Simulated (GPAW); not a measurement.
The system is SnPt3.

```
Pt Sn
1.0
     4.00000    0.00000    0.00000
     0.00000    4.00000    0.00000
     0.00000    0.00000    4.00000
Pt Sn
3 1
Direct
  0.50000 0.50000 0.00000
  0.50000 0.00000 0.50000
  0.00000 0.50000 0.50000
  0.00000 0.00000 0.00000
```

| Item | Value |
| --- | --- |
| Program | GPAW 26.7.0 |
| Task | relaxation of cell and atoms |
| Functional | PBEsol |
| Dispersion | D3(BJ) |
| Potentials or basis | PAW data sets generated in the run's folder for this functional |
| Cutoff | 600 eV |
| Basis | pw |
| k mesh | 6 × 6 × 6 |
| Occupations | fermi-dirac, width 0.05 eV |
| Spin | no spin polarisation |

At the start: pressure -6.3 GPa; volume 16.00 Å³/atom.

Q: Where does the relaxation end?

A: Over 4 steps the energy falls by 8.5 meV/atom and the volume is 15.58 Å³/atom (-2.6 %); space group Pm-3m (No. 221, to 0.05 Å).

Step by step:
```
step  energy change (eV)  largest force (eV/Å)  pressure (GPa)  volume (Å³)
   1              0.0000                0.0000           -6.28        64.00
   2             -0.0148                0.0000           -4.79        63.57
   3             -0.0340                0.0000            0.23        62.25
   4             -0.0341                0.0000           -0.01        62.31
```

Final structure:
```
CELL_PARAMETERS angstrom
3.96446 0.00000 0.00000
0.00000 3.96446 0.00000
0.00000 0.00000 3.96446
ATOMIC_POSITIONS crystal
Pt 0.50000 0.50000 0.00000
Pt 0.50000 0.00000 0.50000
Pt 0.00000 0.50000 0.50000
Sn 0.00000 0.00000 0.00000
```

Caveat: the real-space grid changes only in steps as the cell moves; pairwise dispersion overbinds metals, which lowers pressure and volume.

Cost: the PBEsol+D3(BJ) cell relaxation behind this (4 atoms in its input) needed 73 s on one thread of AMD EPYC 9R45 (Zen 5). The host was shared with other jobs, which can slow a run.
